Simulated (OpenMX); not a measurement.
MgTe:

```xyz
2
Lattice="0.0000 2.9724 2.9724 2.9724 0.0000 2.9724 2.9724 2.9724 0.0000" Properties=species:S:1:pos:R:3 pbc="T T T"
Te    2.9724    2.9724    2.9724
Mg    0.0000    0.0000    0.0000
```

The cell comes from a database or a generator and needn't be the stable form of this composition.

| Item | Value |
| --- | --- |
| Program | OpenMX 3.8.5 |
| Task | single point |
| Functional | PBE |
| Potentials or basis | OpenMX 2013 PBE set, Te7.0-s3p2d2f1, Mg7.0-s3p2d1, grid cutoff 500 Ry |
| k mesh | 9 × 9 × 9 |
| Occupations | fermi-dirac, width 0.05 eV |
| Spin | no spin polarisation |

On this cell: pressure 1.6 GPa; largest force zero by symmetry; band gap on the k mesh 0.54 eV, indirect (least direct gap 2.27 eV).

The same run follows on a disturbed copy (atoms moved at random, drawn with an rms of 0.05 Å):

```
CELL_PARAMETERS angstrom
0.00000 2.97240 2.97240
2.97240 0.00000 2.97240
2.97240 2.97240 0.00000
ATOMIC_POSITIONS crystal
Te 0.50177 0.50354 0.50143
Mg 0.99776 0.99420 0.01661
```

Problem. What does the disturbed cell give?

Solution. The energy moves by +1.9 meV/atom; pressure 1.6 GPa; largest force 0.124 eV/Å; band gap on the k mesh 0.54 eV, indirect (least direct gap 2.27 eV).

Forces in eV/Å, atoms in the order of the input:
```
Te   0.046  0.082 -0.081
Mg  -0.036 -0.071  0.092
```

The forces don't sum to zero, so they hold noise of the program's grid.

Caveats: spin-orbit coupling is left out, which moves the levels of the heavy elements; an odd mesh through Γ misses points on the zone boundary, where band edges often lie; the basis of atomic orbitals isn't converged, which shifts pressures, moduli and gaps.

Cost: of two timed runs behind this (PBE single point; inputs of 2 atoms), the shorter took 71 s of wall time and the longer 74 s, on one thread of Arm Neoverse V2. Launch command: `openmx MgTe.dat -nt 1 > MgTe.std`. The hosts were shared, so the times are rough.
